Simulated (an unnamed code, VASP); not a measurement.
**One calculation of CsH, two programs**

The input INCAR:

```
SYSTEM = CsH
PREC     = Accurate       ! precision mode
ENCUT    = 520            ! plane-wave cutoff, eV
EDIFF    = 1E-8           ! SCF threshold, eV
ISMEAR   = -1             ! smearing method
SIGMA    = 0.03           ! smearing width, eV
LREAL    = .FALSE.        ! projectors in reciprocal space
LASPH    = .TRUE.         ! aspherical terms in the spheres
NELM     = 80             ! most SCF steps
ALGO     = Normal         ! electronic algorithm
ISIF     = 2              ! what is computed and relaxed
LWAVE    = .FALSE.        ! write WAVECAR
LCHARG   = .FALSE.        ! write CHGCAR
LEFG     = .TRUE.       
NBANDS   = 12             ! bands
```

File KPOINTS:

```
Automatic mesh
0
G
  8 8 8
  0 0 0
```

Contents of POSCAR:

```
CsH
1.0
    0.0000000000      3.1880000000      3.1880000000
    3.1880000000      0.0000000000      3.1880000000
    3.1880000000      3.1880000000      0.0000000000
Cs H
1 1
Direct
    0.0000000000      0.0000000000      0.0000000000
    0.5000000000      0.5000000000      0.5000000000
```

Input for the unnamed code:

```yaml
crystal:
  lattice:
    - [0.0, 3.188, 3.188]
    - [3.188, 0.0, 3.188]
    - [3.188, 3.188, 0.0]
  atoms:
    - { symbol: Cs, position: [0.0, 0.0, 0.0] }
    - { symbol: H, position: [0.5, 0.5, 0.5] }
kpoints:
  mp_grid: { grid: [8, 8, 8] }
  band_path:
    path:
      - [0.0, 0.0, 0.0]
      - [0.5, 0.0, 0.5]
      - [0.625, 0.25, 0.625]
      - [0.375, 0.375, 0.75]
      - [0.0, 0.0, 0.0]
      - [0.5, 0.5, 0.5]
      - [0.5, 0.25, 0.75]
      - [0.5, 0.0, 0.5]
    npoints: 5
scf:
  occupations: { method: fermi_dirac, width: 0.03 }
hamiltonian:
  xc: lda
  pseudopotentials: { kind: paw }
output:
  forces: true
  stress: true
  eigenvalues: true
  efg: { contact_densities: true }
```

Alike in both runs: task electric field gradients; functional LDA; k mesh 8 × 8 × 8; occupations fermi-dirac, width 0.03 eV; no spin polarisation.

|  | VASP | unnamed code |
| --- | --- | --- |
| version | VASP 6.6.1 | unnamed code |
| potentials or method | VASP PAW LDA potentials, release 64 (Cs_sv, H) | PAW with the unnamed code's default frozen-core files, scalar-relativistic |
| plane-wave cutoff (eV) | 520 | 420 |
| valence electrons in the cell | 10 | 10 |

The unnamed code gave:

```
gap on the k mesh at the Fermi level (eV)                      : 1.95
pressure (GPa)                                                 : -1.3
Vzz of the field gradient on the site that differs most (V/Å²) : 0.0
```

Problem. What did VASP give for the same quantities?

Solution. gap on the k mesh at the Fermi level (eV): 1.94; pressure (GPa): -1.2; Vzz of the field gradient on the site that differs most (V/Å²): 0.0.

The unnamed code warned: «gradients_without_spin_orbit».

Caveats: spin-orbit coupling is left out, which moves the levels of the heavy elements. A k mesh can miss the band edges.

How long it took:

- unnamed code: 1.8 s of wall time on 1 thread (processor not recorded), started by `dft run input.yaml --threads 1 --pin off --max-ram 2048MiB --backend cpu --events-out ev --progress --plain --runs-dir out`.

Each time is that of a single run on a host shared with other jobs, which can slow it. A time includes anything else that the run computed. The unnamed code was a development build. These times show the scale of the cost.
